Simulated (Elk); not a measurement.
The system is YN.

```xyz
2
Lattice="0.0000 2.4385 2.4385 2.4385 0.0000 2.4385 2.4385 2.4385 0.0000" Properties=species:S:1:pos:R:3 pbc="T T T"
Y     0.0000    0.0000    0.0000
N     2.4385    2.4385    2.4385
```

Base run:

* Program: Elk 11.2.3 (patched build)
* Functional: PBEsol
* Potentials or basis: APW+lo
* rgkmax: 8
* k mesh: 9 × 9 × 9
* Occupations: fermi-dirac, width 0.05 eV
* Spin: no spin polarisation

Its results: band gap on the k mesh 0.16 eV, indirect (least direct gap 0.56 eV).

Question: The run is repeated on the same cell with these changes: functional from PBEsol to PBE. What comes out?

Answer: Band gap on the k mesh 0.24 eV, indirect (least direct gap 0.64 eV).

A k mesh can miss the band edges.

Not every run made on this cell is shown here.

Wall time of the runs with 2 atoms in the input: PBE band structure, 11 s; PBEsol band structure, 11 s. They ran on 2 threads of Arm Neoverse V2. Each time covers all that its run computed. The hosts were shared, so the times are rough.
